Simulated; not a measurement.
# Bi2O3: Field gradients at the nuclei

The cell is a computed structure from the Materials Project (it need not be an observed phase), taken as it stands.

Space group Fd-3m:1 (No. 227); a = 11.2386 Å.

```csv
site,Wyckoff,site symmetry,x,y,z
Bi,32e,.3m,0.6216,0.6216,0.3784
O,48f,2.mm,0.2500,0.2500,0.5497
```

One atom of each set is listed; the run and its k-mesh use a cell of 20 atoms with edges of 7.95, 7.95, 7.95 Å.

The numbers come from a DFT calculation (PBE, plane waves and PAW, scalar-relativistic, 420 eV cutoff, Γ-centred 3×3×3 k-points, Fermi–Dirac smearing 0.02 eV).

C_Q = eQV_zz/h, which is 24.18 MHz for Q = 1 b and V_zz = 10²¹ V/m²; η = (V_xx − V_yy)/V_zz. ν_Q = 3|C_Q|/[2I(2I − 1)].

Bi-209: I = 9/2, Q = -516.0 mb; O-17: I = 5/2, Q = -25.58 mb. Quadrupole moments are those of Pyykkö's year-2017 table.

Q: Give the quadrupolar parameters of the distinct sites.

A: 

```
site  atoms                                      first shell  C_Q (MHz)     η  ν_Q (MHz)
  Bi      8                3 O at 2.13 Å; also 3 O at 2.81 Å        532  0.00       22.2
   O     12  2 Bi at 2.13 Å, angle 131°; also 2 Bi at 2.81 Å       5.75  0.72      0.863
```

An axis of threefold or higher order runs through Bi, so V_zz lies along it and η is zero. At O V_zz stands upright on the plane of its two bonds (within 1°).

Spin–orbit coupling is left out, which by the program's warning shifts gradients at and beside Bi by some per cent, and by up to a factor of two.

Hardware: 1 thread of Intel Xeon Platinum 8375C CPU @ 2.90GHz (Ice Lake) (x86_64; 2 cores open to the job, memory cap 2.5 GiB, no GPU), a shared host with a load of 0.7 a core. Wall time 12 s, CPU time 12 s, peak memory 0.78 GiB.
